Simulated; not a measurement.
**Pressure coefficients of FeNi**

```yaml
crystal:
  lattice:
    - [2.53300, 0.00000, 0.00000]
    - [0.00000, 2.53300, 0.00000]
    - [0.00000, 0.00000, 3.58200]
  atoms:
    - { symbol: Fe, position: [0.00000, 0.00000, 0.00000] }
    - { symbol: Ni, position: [0.50000, 0.50000, 0.50000] }
```

The conventional cell has a = 2.533 Å, b = 2.533 Å, c = 3.582 Å, α = 90.00°, β = 90.00°, γ = 90.00°. Fe (atom 1) has 8 Ni at 2.53 Å and 4 Fe at 2.53 Å as nearest neighbours. Around Ni (atom 2) lie 8 Fe at 2.53 Å and 4 Ni at 2.53 Å.

The geometry is COD entry 9010017, unchecked; take it as a test cell.

The magnetic state is the one reached from the start moments; no search over orders was made, so it needn't be the ground state.

All numbers below come from DFT, PBE, all-electron LAPW, scalar-relativistic.

Settings: a Γ-centred 16×16×11 k mesh, Fermi–Dirac smearing of 0.05 eV, basis error target 1 meV/atom, spin-polarised from start moments Fe1 3, Ni2 1.5 μB.

The cell is scaled evenly with fractional coordinates held.

| V/V(cell) | P (GPa) | cell moment (μB) |
| --- | --- | --- |
| 0.9750 | 1.92 | 3.252 |
| 1.0000 | -2.75 | 3.291 |
| 1.0250 | -6.78 | 3.328 |
| 1.0500 | -10.28 | 3.360 |

(1) From the rows at 0.9750 and 1.0250, what is the bulk modulus at the cell's volume?

(2) How does the moment scale with volume?

(3) Predict the row at V/V(cell) = 0.9500. How far is a linear estimate of P off?

Results:

(1) B = −ΔP/Δln V = −[(-6.78) − (1.92)]/0.05001 = 174.0 GPa.

(2) dln M/dln V = ln(3.328/3.252)/0.05001 = 0.5: expansion raises it.

(3) P = 7.23 GPa, moment 3.205 μB. The linear estimate P(cell) − B ln(V/V(cell)) = 6.18 GPa misses by 1.05 GPa, since the modulus grows under compression.

Cost: 5 timed runs behind this (inputs of 2 atoms) took 2.2 to 2.7 min of wall time each (median 2.5 min), on one thread (processor not recorded). The program was a development build.
